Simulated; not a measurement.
Write the native input for the program that does the following.

| Item | Value |
| --- | --- |
| Task | phonons |
| Functional | PBEsol |
| Potentials or basis | built-in PAW |
| Cutoff | 420 eV (not typed: the program's choice for these potentials) |
| k mesh | 8 × 8 × 6 |
| Occupations | fermi-dirac, width 0.05 eV |
| Spin | no spin polarisation |
| q mesh | 2 × 2 × 2 |
| Path | [["G", "X", "S", "R", "A", "Z", "G", "Y", "X1", "A1", "T", "Y"], ["Z", "T"]] |
| Points for each segment of the path | 8 |

Crystal: NbW.

```
CELL_PARAMETERS angstrom
1.61743 -2.27363 0.00000
1.61743 2.27363 0.00000
0.00000 0.00000 4.59849
ATOMIC_POSITIONS crystal
W 0.50000 0.50000 0.50000
Nb 0.00000 0.00000 0.00000
```

The cell comes from a database or a generator and needn't be the stable form of this composition.

One way to write it, as run:

input.yaml

```yaml
crystal:
  lattice:
    - [1.61742925, -2.2736268592, 0.0]
    - [1.61742925, 2.2736268592, 0.0]
    - [0.0, 0.0, 4.5984946638]
  atoms:
    - { symbol: W, position: [0.5, 0.5, 0.5] }
    - { symbol: Nb, position: [0.0, 0.0, 0.0] }
hamiltonian:
  xc: pbesol
  pseudopotentials: { kind: paw }
kpoints:
  mp_grid: { grid: [8, 8, 6] }
scf:
  occupations: { method: fermi_dirac, width: 0.05 }
phonons:
  method: dfpt
  qmesh: [2, 2, 2]
  temperatures: { t_max: 1000, t_step: 100 }
  qpath:
    path:
      - [[0.0, 0.0, 0.0], [0.3765179691, 0.3765179691, 0.0], [0.0, 0.5, 0.0], [0.0, 0.5, 0.5], [0.3765179691, 0.3765179691, 0.5], [0.0, 0.0, 0.5], [0.0, 0.0, 0.0], [-0.5, 0.5, 0.0], [-0.3765179691, 0.6234820309, 0.0], [-0.3765179691, 0.6234820309, 0.5], [-0.5, 0.5, 0.5], [-0.5, 0.5, 0.0]]
      - [[0.0, 0.0, 0.5], [-0.5, 0.5, 0.5]]
    npoints: 8
```

Potentials or basis: built-in PAW.

Command:

```bash
$ dft run input.yaml --threads 2 --pin off --max-ram 5632MiB --backend cpu --events-out ev --progress --plain --runs-dir out
```

Results of the run:

```json
{
 "Band gap on the k mesh": "none (metal or under the smearing width)",
 "Highest phonon frequency": "267 cm⁻¹"
}
```

Caveat: the q mesh is small, so phonon branches between its points and thermal values are rough.

Run time: 61 s on 2 threads of Intel(R) Xeon(R) 6975P-C (Granite Rapids) (shared host), peak memory 0.59 GiB.
